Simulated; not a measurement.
A plane-wave DFT run (scalar-relativistic PAW potentials unless the input names others): input and command.

```yaml
crystal:
  lattice:
    - [2.863070691, 1.6529946342, 2.356300394]
    - [-2.863070691, 1.6529946342, 2.356300394]
    - [0.0, -3.3059892684, 2.356300394]
  atoms:
    - { symbol: Ba, position: [0.0261742258, 0.0261742258, 0.0261742258] }
    - { symbol: Ti, position: [0.5191875227, 0.5191875227, 0.5191875227] }
    - { symbol: O, position: [0.4883938465, 0.4883938465, 0.9777702638] }
    - { symbol: O, position: [0.4883938465, 0.9777702638, 0.4883938465] }
    - { symbol: O, position: [0.9777702638, 0.4883938465, 0.4883938465] }
basis:
  ecutwfc: 420
kpoints:
  mp_grid: { grid: [6, 6, 6] }
hamiltonian:
  xc: pbe
  hubbard: { sites: [{ species: Ba, l: f, u_eff: 4.0 }] }
scf:
  occupations: { method: gaussian, width: 0.05 }
  max_iter: 50
output:
  forces: true
  eigenvalues: true
  stress: true
```

```bash
dft run input.yaml --threads 1 --pin off --max-ram 2560MiB --backend cpu --events-out ev --progress --plain --runs-dir out
```

Q: Will this input run?

A: The program refuses it, because of a U on a shell that isn't there (hamiltonian.hubbard: not typed → {"sites": [{"species": "Ba", "l": "f", "u_eff": 4.0}]}). Without that key it is accepted.

Abridged log:
```
Error: inconsistent input (hamiltonian.hubbard.sites[].l, hamiltonian.hubbard.sites[].shell): the file of Ba doesn't list 4f, and it can't be added: PBE doesn't bind the shell 4f of the free atom, whose level lies at +0.87 eV. Type an atom or ion with it (hamiltonian.pseudopotentials.projection_atoms), take another file or name another shell
```